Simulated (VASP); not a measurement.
Set up this calculation in VASP 6.6.1, as the native input.

```
Task                   : single point
Functional             : PBEsol
Potentials or basis    : VASP PAW PBE potentials, release 64 (Rb_sv, O)
Cutoff                 : 520 eV
k mesh                 : 6 × 6 × 6
Occupations            : gaussian, width 0.1 eV
Spin                   : no spin polarisation
Dipole correction      : no
Further INCAR settings : ALGO = Normal; EDIFF = 1e-07; NBANDS = 23
```

The structure of RbO lies in POSCAR:

```
RbO
1.0
   -2.1005000000      2.9915000000      3.5375000000
    2.1005000000     -2.9915000000      3.5375000000
    2.1005000000      2.9915000000     -3.5375000000
Rb O
2 2
Direct
    0.2500000000      0.2500000000      0.0000000000
    0.7500000000      0.7500000000      0.0000000000
    0.6250000000      0.0000000000      0.6250000000
    0.3750000000      0.0000000000      0.3750000000
```

The input as run:

INCAR

```
  ALGO = Normal
  EDIFF = 1E-7
  ENCUT = 520
  GGA = PS
  ISIF = 2
  ISMEAR = 0
  LASPH = T
  LCHARG = F
  LREAL = F
  LWAVE = F
  NBANDS = 23
  NELM = 100
  PREC = Accurate
  SIGMA = 0.1
```

KPOINTS

```
k-points
0
Gamma
  6 6 6
```

Potentials or basis: VASP PAW PBE potentials, release 64 (Rb_sv, O).

Launch:

```bash
$ cat potpaw_PBE.64/Rb_sv/POTCAR potpaw_PBE.64/O/POTCAR > POTCAR
$ mpirun -np 1 vasp_std > vasp.out
```

It gave:

```
Pressure               : -0.9 GPa
Largest force          : 0.232 eV/Å
Band gap on the k mesh : 1.73 eV, indirect (least direct gap 1.80 eV)
```

Caveat: the PAW data sets were made with another functional, which shifts forces and pressure a little; the cell's inner coordinates are idealised or old, which leaves forces on the atoms.

Wall time 120 s on 1 thread of Intel(R) Xeon(R) Platinum 8488C (Sapphire Rapids), with other jobs on the host, peak memory 0.27 GiB.
